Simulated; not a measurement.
## ZnS: the change of energy above lowest point and pressure with volume scale

Free energy against uniform scaling of the volume at fixed shape and fractions; periodic cell, basis, potentials, k mesh and filling as listed. The results are calculated, by an electronic-structure code.

The cell before it is scaled or strained (space group R3m, No. 160):
```
CELL_PARAMETERS angstrom
1.90310 1.09870 9.35190
-1.90310 1.09870 9.35190
0.00000 -2.19750 9.35190
ATOMIC_POSITIONS crystal
Zn 0.99997 0.99997 0.99997
Zn 0.22227 0.22227 0.22227
Zn 0.44461 0.44461 0.44461
S 0.08327 0.08327 0.08327
S 0.52784 0.52784 0.52784
S 0.30536 0.30536 0.30536
```

Settings of every row: functional PBEsol; dispersion none; potentials PAW; wave cutoff 500 eV; density cutoff 2000 eV; k mesh 6x6x6; k shift 0x0x0; occupations fixed; smearing width 0 eV; spin none.

Limits: the cell comes from a prototype or a list of computed structures and needn't be the stable phase.

| row | volume scale | V (Å³/atom) | energy above lowest point (meV/atom) | pressure (GPa) |
| --- | --- | --- | --- | --- |
| 1 | 0.9 | 17.599 | 39.1 | 8.43 |
| 2 | 0.925 | 18.088 | 18 | 5.47 |
| 3 | 0.95 | 18.577 | 5.3 | 2.89 |
| 4 | 0.975 | 19.066 | 0 | 0.65 |
| 5 | 1 | 19.555 | 1.1 | -1.31 |
| 6 | 1.025 | 20.044 | 7.7 | -3.01 |
| 7 | 1.05 | 20.533 | 19.2 | -4.49 |
| 8 | 1.075 | 21.021 | ? | ? |
| 9 | 1.1 | 21.51 | 54.3 | -6.89 |

Question: what energy above lowest point and pressure should row 8 give?

Worked fit of energy above lowest point. Take u = (V_r/V)^(2/3) − 1 with V_r = 19.31 Å³ an atom, which is twice the finite (Eulerian) strain; such expansions in the strain, on which the Birch-Murnaghan equation of state is built, carry the rest volume and the bulk modulus. The shown rows have u = 0.06381, 0.04455, 0.02613, 0.00851, -0.00837, -0.02456, -0.04011, -0.0694. Least squares give energy above lowest point = −0.21 − 65.2 × u + 10533 × u² + 2235 × u³ meV/atom; a parabola predicts inner rows, each left out in turn, worse (root mean square 0.17 against 0.023 meV/atom). All shown rows lie on it to the printed digit. Its lowest point lies at u = 0.0031, or V = 19.22 Å³ an atom, and the curvature there gives the bulk modulus at fixed shape and fractions, B = (4/9)(1 + u)² E″(u)/V = 78.7 GPa. Letting shape and atoms relax would as a rule lower it, by much in layered, chain or molecular crystals. The withheld row has u = -0.05503, so the fit gives −0.21 − 65.2 × (-0.05503) + 10533 × (-0.05503)² + 2235 × (-0.05503)³ = 34.9 meV/atom.

The calculation gave 34.9 meV/atom. The fit meets it to the printed digit.

Worked fit of pressure. Take u = (V_r/V)^(2/3) − 1 with V_r = 19.31 Å³ an atom, which is twice the finite (Eulerian) strain; such expansions in the strain, on which the Birch-Murnaghan equation of state is built, carry the rest volume and the bulk modulus. The shown rows have u = 0.06381, 0.04455, 0.02613, 0.00851, -0.00837, -0.02456, -0.04011, -0.0694. Least squares give pressure = −0.362 + 115.74 × u + 329.6 × u² + 248 × u³ GPa; a parabola predicts inner rows, each left out in turn, worse (root mean square 0.019 against 0.0025 GPa). All shown rows lie on it to the printed digit. The pressure vanishes at u = 0.0031, or V = 19.22 Å³ an atom, and there the bulk modulus at fixed shape and fractions is B = −V dP/dV = (2/3)(1 + u) dP/du = 78.8 GPa. Letting shape and atoms relax would as a rule lower it, by much in layered, chain or molecular crystals. The withheld row has u = -0.05503, so the fit gives −0.362 + 115.74 × (-0.05503) + 329.6 × (-0.05503)² + 248 × (-0.05503)³ = -5.77 GPa.

The calculation gave -5.77 GPa. The fit meets it to the printed digit.

Timing: 9 timed runs behind this (inputs of 6 atoms) needed 14 to 33 s of wall time each (median 20 s), on one thread of Intel Xeon at 2.3 GHz. The hosts were shared, and the program was a development build.
